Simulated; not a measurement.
Ba6Y2Ti4O17, one structure, two calculations

Cell: a Materials Project structure (computed, not necessarily an observed phase), atoms as given.

Space group P6_3/mmc (No. 194); a = 6.0023, c = 30.0197 Å, γ = 120.00°.

| site | Wyckoff | site symmetry | x | y | z |
| --- | --- | --- | --- | --- | --- |
| Ba1 | 4f | 3m. | 0.3333 | 0.6667 | 0.3155 |
| Ba3 | 4f | 3m. | 0.3333 | 0.6667 | 0.9104 |
| Ba7 | 2a | -3m. | 0.0000 | 0.0000 | 0.0000 |
| Ba10 | 2b | -6m2 | 0.0000 | 0.0000 | 0.7500 |
| Y | 4e | 3m. | 0.0000 | 0.0000 | 0.1269 |
| Ti17 | 4f | 3m. | 0.3333 | 0.6667 | 0.7962 |
| Ti21 | 4f | 3m. | 0.3333 | 0.6667 | 0.0547 |
| O25 | 6h | mm2 | 0.9632 | 0.4816 | 0.2500 |
| O31 | 12k | .m. | 0.1758 | 0.8242 | 0.8303 |
| O43 | 12k | .m. | 0.8318 | 0.1682 | 0.9226 |
| O49 | 4f | 3m. | 0.6667 | 0.3333 | 0.4956 |

One atom of each set is listed.

First run. The numbers come from a DFT calculation (PBE, plane waves and PAW, scalar-relativistic, 420 eV cutoff, Γ-centred 4×4×1 k-points, Fermi–Dirac smearing 0.02 eV).

```tsv
site	V_zz (10²¹ V/m²)	η
Ba1	6.05	0.00
Ba3	-13.74	0.00
Ba7	-13.99	0.00
Ba10	3.71	0.00
Y	-3.99	0.00
Ti17	-0.61	0.00
Ti21	-3.08	0.00
O25	-1.66	0.98
O31	-0.82	0.31
O43	0.86	0.61
O49	-1.57	0.00
```

Second run. The same atoms and settings, except that the cutoff is 550 eV.

(1) Given the first result, estimate the second.

Answers

(1) 

```tsv
site	V_zz	η	change of V_zz
Ba1	6.05	0.00	0.00
Ba3	-13.74	0.00	0.00
Ba7	-13.98	0.00	+0.01
Ba10	3.71	0.00	0.00
Y	-3.99	0.00	0.00
Ti17	-0.62	0.00	-0.01
Ti21	-3.08	0.00	0.00
O25	-1.67	0.97	-0.01
O31	-0.82	0.31	0.00
O43	0.86	0.61	0.00
O49	-1.56	0.00	+0.01
```

No V_zz moves by more than 0.01.

Without spin–orbit coupling (the program notes it for Ba and Y) the gradients can shift by some per cent, and by up to a factor of two, as the program warns.

Timing: of two timed runs behind this (inputs of 58 atoms), the shorter needed 78 s of wall time and the longer 2.1 min, on one thread of Intel Xeon Gold 6455B (Sapphire Rapids). Launch command: `dft run input.yaml --threads 1 --pin off --max-ram 3072MiB --backend cpu --events-out ev --progress --plain --runs-dir out`. The hosts were shared with other jobs. The program was a development build.
